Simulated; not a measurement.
## AlAs: an elastic constant from a strain scan

Computed with DFT PBE, scalar-relativistic, plane waves, PAW. The runs took a 420 eV cutoff, a Γ-centred 20×20×20 mesh and Gaussian smearing (0.15 eV). No spin polarisation. Energies are free energies at this smearing, counted from the undisturbed cell; pressure is positive in compression.

The starting cell (relaxed at this level; with this scan's settings it stands at -0.1 GPa; this rock-salt form isn't the usual structure):

```
Al As
1.0
     0.00000    2.65229    2.65229
     2.65229    0.00000    2.65229
     2.65229    2.65229    0.00000
Al As
1 1
Direct
  0.50000 0.50000 0.50000
  0.00000 0.00000 0.00000
```

The cell is strained by ε times the Voigt pattern (0, 0, 0, 1, 0, 0) (xx, yy, zz, yz, xz, xy; engineering shear) with fractional coordinates fixed. The cell holds 2 atoms in V0 = 37.32 Å³. The stress column is τ = (1/V0) dE/dε, got from the stress tensor σ (compression positive) at each point as −det(1 + εP) σ : P(1 + εP)⁻¹, with P the pattern as a tensor.

```
      ε  ΔE (meV/atom)  τ (GPa)
-0.0350          1.851   -0.908
-0.0300          1.361   -0.777
-0.0250          0.945   -0.648
-0.0200          0.606   -0.519
-0.0150          0.341   -0.390
-0.0100          0.152   -0.260
 0.0000          0.000    0.000
 0.0100          0.152    0.260
 0.0150          0.341    0.390
 0.0200          0.606    0.519
 0.0250          0.945    0.648
 0.0300          1.361    0.777
 0.0350          1.851    0.908
 0.0400              ?        ?
```

Problem. Which combination of elastic constants does this scan measure, and how large is it?

Solution. For small ε, τ = τ0 + Kε with K = pᵀCp, which for this pattern is C44 in the cubic axes. The parabola through τ at ε = -0.0100, 0 and 0.0100 has slope K = 26.0 GPa at zero. The energies per cell, E = NΔE, of the same two points give K = 2[E(ε₊)/ε₊ − E(ε₋)/ε₋]/[(ε₊ − ε₋)V0] = 26.1 GPa, in agreement.

Problem. Predict the withheld row at ε = 0.0400 from the harmonic law, and compare.

Solution. ΔE = V0(τ0 ε + Kε²/2)/N = 2.424 meV/atom and τ = 1.04 GPa. The calculation gives 2.418 meV/atom and 1.04 GPa, a miss of 0.01 meV/atom at most, so the harmonic law still holds here.

In a metal these slopes depend on the k mesh and the smearing.

Cost: 8 runs of about 3.8 core-minutes in all, on Arm Neoverse V1 (shared hosts).